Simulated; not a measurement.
## Band table of NbIr$_{3}$

```
Nb Ir
1.0
     3.89000    0.00000    0.00000
     0.00000    3.89000    0.00000
     0.00000    0.00000    3.89000
Nb Ir
1 3
Direct
  0.00000 0.00000 0.00000
  0.00000 0.50000 0.50000
  0.50000 0.00000 0.50000
  0.50000 0.50000 0.00000
```

Atoms are numbered in the order listed.

The cell comes from COD entry 1538111, which wasn't checked; take it as a given geometry.

Spin–orbit coupling is left out, though it moves levels of the heavy atoms by tenths of an eV or more.

The calculation used an electronic-structure code, DFT, PBE, all-electron LAPW, scalar-relativistic.

Numerical set-up: a Γ-centred 9×9×9 k mesh, Fermi–Dirac smearing of 0.05 eV, basis error target 0.5 meV/atom, no spin polarisation.

Path points, in fractions of the reciprocal vectors: Γ (0.000, 0.000, 0.000), X (0.000, 0.500, 0.000), M (0.500, 0.500, 0.000), R (0.500, 0.500, 0.500). Levels in eV from the Fermi level; bands 61 to 87, counted from the lowest band of the run. The gap is zero.

```
# k(1/Å) point b61 b62 b63 b64 b65 b66 b67 b68 b69 b70 b71 b72 b73 b74 b75 b76 b77 b78 b79 b80 b81 b82 b83 b84 b85 b86 b87
0.000 Γ -9.85 -7.11 -7.11 -6.88 -6.46 -6.46 -6.46 -2.96 -2.96 -2.96 -0.44 -0.44 1.03 1.67 1.67 1.67 2.50 2.50 2.50 3.03 3.03 4.16 4.16 4.16 10.92 10.92 10.94
0.101 - -9.79 -7.07 -7.06 -6.84 -6.44 -6.42 -6.42 -3.00 -2.93 -2.93 -0.50 -0.43 0.97 1.22 1.22 1.67 2.17 2.68 2.68 2.98 3.05 4.15 4.33 4.33 10.13 11.03 11.03
0.202 - -9.62 -6.98 -6.92 -6.73 -6.37 -6.30 -6.30 -3.13 -2.84 -2.84 -0.66 -0.40 0.46 0.46 0.78 1.46 1.67 2.62 2.62 2.85 2.95 4.14 4.90 4.90 9.43 11.23 11.23
0.303 - -9.34 -6.83 -6.69 -6.55 -6.25 -6.10 -6.10 -3.33 -2.70 -2.70 -0.91 -0.36 -0.34 -0.34 0.48 0.59 1.67 2.26 2.26 2.66 2.67 4.13 5.70 5.70 8.86 11.38 11.38
0.404 - -8.97 -6.67 -6.39 -6.31 -6.09 -5.82 -5.82 -3.59 -2.52 -2.52 -1.24 -1.10 -1.10 -0.37 -0.32 0.11 1.67 1.78 1.78 2.29 2.45 4.11 6.57 6.57 8.44 11.37 11.37
0.505 - -8.52 -6.52 -6.04 -6.04 -5.89 -5.47 -5.47 -3.89 -2.42 -2.42 -1.71 -1.71 -1.64 -1.13 -0.63 -0.06 1.27 1.27 1.67 1.86 2.26 4.10 7.45 7.45 8.14 11.20 11.20
0.606 - -8.03 -6.45 -5.79 -5.69 -5.67 -5.05 -5.05 -4.19 -2.78 -2.78 -2.10 -1.79 -1.79 -1.71 -1.08 -0.04 0.79 0.79 1.48 1.67 2.10 4.09 7.95 8.30 8.30 10.87 10.87
0.707 - -7.57 -6.49 -5.61 -5.45 -5.40 -4.58 -4.58 -4.46 -3.39 -3.39 -2.48 -2.04 -1.61 -1.61 -1.46 0.00 0.42 0.42 1.21 1.67 2.00 4.08 7.84 9.09 9.09 10.41 10.41
0.808 X -7.34 -6.57 -5.54 -5.34 -5.29 -4.58 -4.16 -4.16 -3.85 -3.85 -2.62 -2.15 -1.61 -1.52 -1.52 0.02 0.27 0.27 1.11 1.67 1.96 4.08 7.81 9.71 9.71 9.90 9.90
0.909 - -7.30 -6.53 -5.51 -5.32 -5.26 -4.56 -4.19 -4.15 -3.91 -3.85 -2.66 -2.28 -1.58 -1.52 -1.40 -0.25 0.23 0.58 1.15 1.62 1.96 3.93 7.54 9.25 9.83 9.86 10.09
1.010 - -7.18 -6.41 -5.41 -5.25 -5.16 -4.50 -4.25 -4.13 -4.08 -3.84 -2.79 -2.53 -1.51 -1.49 -1.20 -0.57 0.12 1.03 1.24 1.49 1.98 3.54 6.97 8.28 10.11 10.19 10.60
1.110 - -6.98 -6.24 -5.25 -5.14 -5.02 -4.41 -4.31 -4.29 -4.10 -3.84 -2.98 -2.78 -1.49 -1.43 -1.05 -0.88 -0.06 1.28 1.34 1.50 2.10 3.01 6.41 7.37 10.28 10.73 11.32
1.211 - -6.72 -6.03 -5.05 -5.01 -4.88 -4.50 -4.31 -4.30 -4.05 -3.83 -3.18 -2.99 -1.45 -1.44 -1.21 -1.03 -0.30 1.19 1.24 1.97 2.33 2.43 5.97 6.62 10.40 11.40 12.09
1.312 - -6.42 -5.84 -4.93 -4.85 -4.78 -4.58 -4.20 -4.19 -4.00 -3.84 -3.36 -3.12 -1.57 -1.53 -1.39 -1.18 -0.57 1.08 1.13 1.88 2.40 2.60 5.67 6.06 10.54 11.90 12.14
1.413 - -6.10 -5.70 -5.04 -4.69 -4.69 -4.39 -4.12 -4.06 -3.95 -3.86 -3.51 -3.09 -1.84 -1.76 -1.46 -1.30 -0.81 1.00 1.01 1.40 2.77 2.86 5.50 5.70 10.77 11.72 12.83
1.514 - -5.80 -5.64 -5.23 -4.60 -4.57 -4.14 -4.07 -4.00 -3.91 -3.88 -3.64 -2.90 -2.06 -1.95 -1.82 -1.21 -0.98 0.91 0.95 1.06 3.02 3.04 5.41 5.51 11.13 11.59 12.19
1.615 M -5.62 -5.62 -5.37 -4.56 -4.52 -4.05 -3.99 -3.99 -3.89 -3.89 -3.73 -2.72 -2.15 -2.04 -2.04 -1.17 -1.04 0.86 0.94 0.94 3.11 3.11 5.38 5.45 11.55 11.55 11.67
1.758 - -6.02 -5.50 -5.22 -4.64 -4.61 -4.16 -4.08 -4.08 -4.07 -3.72 -3.62 -2.93 -2.03 -1.93 -1.59 -1.29 -0.88 0.95 1.03 1.11 2.79 3.14 5.40 5.58 11.06 11.56 12.41
1.901 - -6.70 -5.36 -5.29 -4.87 -4.85 -4.49 -4.37 -4.17 -4.08 -3.59 -3.31 -2.79 -1.86 -1.61 -1.52 -0.92 -0.46 1.18 1.29 1.54 2.13 3.23 5.39 5.90 11.01 11.56 11.79
2.044 - -7.46 -5.72 -5.54 -5.32 -5.19 -4.99 -4.54 -3.97 -3.92 -3.06 -2.71 -2.46 -1.97 -1.63 -1.01 -0.33 0.06 1.50 1.54 1.66 2.08 3.36 5.36 6.41 10.23 11.30 11.50
2.186 - -8.21 -6.10 -6.01 -5.84 -5.58 -5.47 -5.09 -3.75 -2.97 -2.60 -2.30 -1.97 -1.81 -1.33 -0.44 -0.09 0.57 1.46 1.84 2.06 2.64 3.49 5.28 7.17 8.67 11.32 11.65
2.329 - -8.88 -6.46 -6.46 -6.27 -5.93 -5.89 -5.66 -3.48 -2.60 -2.58 -1.76 -1.08 -1.01 -0.84 0.00 0.12 1.02 1.92 2.19 2.44 3.20 3.57 5.10 7.16 8.09 11.03 11.93
2.472 - -9.40 -6.81 -6.79 -6.60 -6.22 -6.20 -6.12 -3.22 -2.79 -2.75 -0.73 -0.50 -0.44 -0.09 0.60 0.85 1.37 2.48 2.49 2.72 3.50 3.68 4.81 5.75 9.06 10.72 11.65
2.615 - -9.74 -7.03 -7.02 -6.80 -6.40 -6.40 -6.38 -3.03 -2.91 -2.90 -0.52 -0.45 0.82 0.95 0.96 1.59 1.93 2.68 2.77 2.91 3.20 4.03 4.41 4.61 9.98 10.61 11.13
2.757 Γ -9.85 -7.11 -7.11 -6.88 -6.46 -6.46 -6.46 -2.96 -2.96 -2.96 -0.44 -0.44 1.03 1.67 1.67 1.67 2.50 2.50 2.50 3.03 3.03 4.16 4.16 4.16 10.92 10.92 10.94
2.932 - -9.68 -6.99 -6.99 -6.77 -6.36 -6.35 -6.35 -3.05 -2.89 -2.89 -0.51 -0.51 0.66 0.66 0.82 1.55 1.72 2.73 2.73 3.03 3.03 4.30 4.30 4.74 10.12 10.12 11.36
3.107 - -9.19 -6.67 -6.67 -6.48 -6.04 -6.01 -6.01 -3.29 -2.71 -2.71 -0.84 -0.84 -0.64 -0.64 0.16 0.43 1.42 2.21 2.21 2.92 2.92 4.82 4.82 5.44 9.56 9.56 11.83
3.282 - -8.49 -6.29 -6.29 -6.11 -5.51 -5.42 -5.42 -3.54 -2.55 -2.55 -2.19 -2.19 -0.86 -0.86 -0.76 -0.75 1.33 1.40 1.40 2.84 2.84 5.16 5.16 5.74 9.06 9.06 11.17
3.457 - -7.77 -6.04 -6.04 -5.78 -4.84 -4.67 -4.67 -3.62 -3.11 -3.11 -2.52 -2.52 -1.68 -1.50 -1.18 -1.18 0.99 0.99 1.25 2.76 2.76 5.13 5.13 5.56 8.59 8.59 10.64
3.632 - -7.33 -6.23 -6.23 -5.74 -4.18 -4.18 -4.17 -3.22 -2.90 -2.90 -2.62 -2.62 -2.48 -1.68 -1.68 -1.48 1.18 1.18 1.19 2.69 2.69 4.74 4.74 4.95 8.27 8.27 10.20
3.806 - -7.22 -6.74 -6.74 -6.03 -3.87 -3.87 -3.60 -3.09 -2.81 -2.81 -2.32 -2.32 -2.18 -1.65 -1.65 -0.85 1.14 1.56 1.56 2.65 2.65 4.06 4.06 4.10 8.17 8.17 9.59
3.981 - -7.27 -7.16 -7.16 -6.32 -3.66 -3.66 -3.47 -3.17 -2.94 -2.94 -2.49 -2.49 -1.03 -0.52 -0.52 -0.08 1.10 1.56 1.56 2.71 2.71 3.23 3.43 3.43 8.22 8.22 8.72
4.156 R -7.31 -7.31 -7.31 -6.43 -3.60 -3.60 -3.60 -3.01 -3.01 -3.01 -2.52 -2.52 -0.47 0.31 0.31 0.31 1.09 1.09 1.09 2.78 2.78 2.78 3.22 3.22 8.26 8.26 8.26
4.299 - -7.27 -7.24 -7.20 -6.35 -3.64 -3.63 -3.52 -3.10 -2.99 -2.94 -2.54 -2.48 -0.86 -0.31 -0.28 0.00 1.07 1.50 1.52 2.70 2.75 3.12 3.20 3.49 8.16 8.35 8.54
4.442 - -7.16 -7.02 -6.87 -6.14 -3.80 -3.75 -3.31 -3.28 -2.99 -2.75 -2.54 -2.32 -1.80 -1.20 -1.09 -0.75 1.00 1.82 1.82 2.45 2.64 3.12 3.91 4.27 7.90 8.53 9.32
4.584 - -7.02 -6.74 -6.37 -5.82 -4.14 -4.02 -3.47 -3.05 -2.89 -2.88 -2.48 -2.45 -2.31 -2.00 -1.79 -1.33 0.88 1.79 1.91 2.10 2.47 2.96 4.93 5.36 7.54 8.64 10.46
4.727 - -6.91 -6.46 -5.76 -5.42 -4.56 -4.37 -3.96 -3.45 -3.29 -2.84 -2.82 -2.37 -2.34 -2.16 -2.07 -1.08 0.76 1.52 1.76 1.93 2.23 2.78 6.07 6.53 7.20 8.66 11.80
4.870 - -6.92 -6.31 -5.11 -4.99 -4.96 -4.73 -4.68 -3.91 -3.49 -3.40 -2.86 -2.77 -1.94 -1.75 -1.67 -0.81 0.69 1.14 1.55 1.93 1.93 2.76 6.99 7.25 7.70 8.68 13.26
5.013 - -7.08 -6.35 -5.27 -5.11 -5.03 -4.59 -4.51 -4.35 -3.82 -3.62 -2.83 -2.67 -1.72 -1.53 -1.05 -0.92 0.73 0.74 1.38 1.64 1.94 3.17 7.03 8.37 8.76 8.84 12.16
5.156 - -7.26 -6.49 -5.47 -5.29 -5.22 -4.54 -4.28 -4.08 -4.04 -3.78 -2.70 -2.37 -1.57 -1.55 -1.27 -0.44 0.40 0.61 1.19 1.60 1.96 3.79 7.41 9.30 9.31 9.57 10.55
5.298 X -7.34 -6.57 -5.54 -5.34 -5.29 -4.58 -4.16 -4.16 -3.85 -3.85 -2.62 -2.15 -1.61 -1.52 -1.52 0.02 0.27 0.27 1.11 1.67 1.96 4.08 7.81 9.71 9.71 9.90 9.90
6.440 R -7.31 -7.31 -7.31 -6.43 -3.60 -3.60 -3.60 -3.01 -3.01 -3.01 -2.52 -2.52 -0.47 0.31 0.31 0.31 1.09 1.09 1.09 2.78 2.78 2.78 3.22 3.22 8.26 8.26 8.26
6.541 - -7.27 -7.27 -7.27 -6.39 -3.61 -3.61 -3.57 -3.04 -2.99 -2.99 -2.54 -2.48 -0.67 -0.04 -0.04 0.12 1.03 1.39 1.39 2.74 2.74 2.98 3.14 3.40 8.31 8.31 8.31
6.642 - -7.16 -7.16 -7.16 -6.28 -3.66 -3.66 -3.47 -3.12 -2.94 -2.94 -2.63 -2.39 -1.15 -0.63 -0.63 -0.35 0.86 1.79 1.79 2.65 2.65 2.92 3.45 3.83 8.45 8.48 8.48
6.743 - -6.97 -6.96 -6.96 -6.11 -3.73 -3.73 -3.32 -3.25 -2.85 -2.85 -2.75 -2.23 -1.76 -1.26 -1.26 -0.92 0.59 1.97 1.97 2.59 2.62 2.62 4.01 4.31 8.72 8.80 8.80
6.844 - -6.71 -6.71 -6.71 -5.86 -3.84 -3.84 -3.39 -3.10 -2.92 -2.73 -2.73 -2.41 -2.02 -1.87 -1.87 -1.51 0.24 1.81 1.81 2.18 2.77 2.77 4.52 4.74 9.16 9.29 9.29
6.945 - -6.39 -6.39 -6.39 -5.56 -3.94 -3.94 -3.53 -3.13 -3.05 -2.85 -2.76 -2.76 -2.27 -2.27 -2.04 -1.76 -0.14 1.52 1.52 1.74 2.93 2.93 4.92 5.07 9.78 9.93 9.93
7.046 - -6.06 -6.06 -6.01 -5.20 -4.02 -4.02 -3.70 -3.61 -3.42 -3.20 -3.20 -2.56 -2.43 -2.21 -2.21 -1.50 -0.54 1.24 1.24 1.32 3.04 3.04 5.19 5.29 10.53 10.64 10.64
7.147 - -5.75 -5.75 -5.61 -4.82 -4.23 -4.04 -4.04 -3.79 -3.70 -3.65 -3.65 -2.66 -2.28 -2.09 -2.09 -1.27 -0.88 0.99 1.02 1.02 3.09 3.09 5.33 5.41 11.27 11.27 11.28
7.248 M -5.62 -5.62 -5.37 -4.56 -4.52 -4.05 -3.99 -3.99 -3.89 -3.89 -3.73 -2.72 -2.15 -2.04 -2.04 -1.17 -1.04 0.86 0.94 0.94 3.11 3.11 5.38 5.45 11.55 11.55 11.67
```

The run behind this (4 atoms in its input) needed 2.6 min of wall time on one thread (processor not recorded). The program was a development build.
